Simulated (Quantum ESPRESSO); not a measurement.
TbO2 in Quantum ESPRESSO: the effect of Hubbard term

The system is TbO2.

```
Tb O
1.0
     0.00000    2.61000    2.61000
     2.61000    0.00000    2.61000
     2.61000    2.61000    0.00000
Tb O
1 2
Direct
  0.00000 0.00000 0.00000
  0.75000 0.75000 0.75000
  0.25000 0.25000 0.25000
```

Alike in all runs:

- Program: Quantum ESPRESSO 7.5
- Task: single point
- Functional: PBE
- Potentials or basis: SSSP 1.3 efficiency PBE
- Cutoff: 748 eV
- Density cutoff: 5987 eV
- k mesh: 9 × 9 × 9
- Occupations: fermi-dirac, width 0.05 eV
- Spin: collinear spin, ferromagnetic start
- Starting moments: [6.0, 0.0, 0.0] μB
- Hubbard projectors: atomic
- Mixing beta: 0.3
- Most SCF iterations: 120
- SCF threshold: 6e-10 Ry

```csv
Hubbard term,gap on the mesh (eV),pressure (GPa),moment (μB)
none,0.29,13.4,6.99
Tb f U = 1 eV,0.34,13.3,7.00
Tb f U = 2 eV,0.31,13.2,7.00
Tb f U = 3 eV,?,?,?
Tb f U = 4 eV,none,15.7,6.80
```

Question: What does the run with Hubbard term Tb f U = 3 eV give?

Answer: gap on the mesh 0.09 eV; pressure 13.4 GPa; moment 6.99 μB.

Worked out: A parabola through the other rows of the pressure, of slope 1.16 GPa per eV there, gives 14.2 GPa, against the run's 13.4. A parabola through the other rows of the moment, of slope -0.0946 μB per eV there, gives 6.92 μB, against the run's 6.99.

Caveats: the magnetic or orbital state may not be the lowest; spin-orbit coupling is left out, which moves the levels of the heavy elements; an odd mesh through Γ misses points on the zone boundary, where band edges often lie (some runs); without U or exact exchange the f levels are misplaced, which can shift volumes (some runs).

A gap of «none» marks a metal or a gap under the smearing width.

Wall-clock times with 3 atoms in the input: PBE single point, 3.2 min; PBE+U single point (4 runs), 3.4 to 4.1 min each. They ran on one thread of Arm Neoverse V1. Each time covers all that its run computed. The hosts were shared with other jobs, which can slow a run.
